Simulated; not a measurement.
Level of theory: DFT PBE, scalar-relativistic, plane waves, PAW. All cells share a 420 eV cutoff and Γ-centred k meshes spaced at most about 0.3 Å⁻¹ (2π included). No spin polarisation.

These are static total energies at zero pressure.

Compare these two cells of BaS, each relaxed at this level.

A.

```
Ba S
1.0
     0.00000    3.21426    3.21426
     3.21426    0.00000    3.21426
     3.21426    3.21426    0.00000
Ba S
1 1
Cartesian
  0.0000 0.0000 0.0000
  3.2143 3.2143 3.2143
```

B.

```
Ba S
1.0
     5.38132    0.00000    0.00000
    -2.69066    4.66036    0.00000
     0.00000    0.00000    6.38418
Ba S
2 2
Direct
  0.33333 0.66667 0.25000
  0.66667 0.33333 0.75000
  0.33333 0.66667 0.75000
  0.66667 0.33333 0.25000
```

Question: Which would you expect to be lower, and how large is the difference?

Answer: A is lower, by 100 meV/atom. A has the rock salt type, space group Fm-3m (No. 225), 33.2 Å³/atom and a gap of 2.23 eV on its mesh; B has space group P6_3/mmc (No. 194), 40.0 Å³/atom and a gap of 2.56 eV. Counting S atoms around Ba (those within 1.25 times the shortest such distance or 1.15 times the sum of covalent radii), A has Ba 6 and B has Ba 5. The denser one is the lower, and pressure would at first widen the difference. In A, around Ba lie 6 S at 3.21 Å; around S lie 6 Ba at 3.21 Å. In B, around Ba lie 5 S at 3.11–3.19 Å; S is surrounded by 5 Ba at 3.11–3.19 Å. Origin: A, reached from a cell as deposited in COD, among other starts; B, invented. Shaken at random and relaxed again, B came back. Checks on B: no imaginary mode on a 2×2×1 q mesh.

Kohn–Sham gaps at this level usually fall short of measured ones.
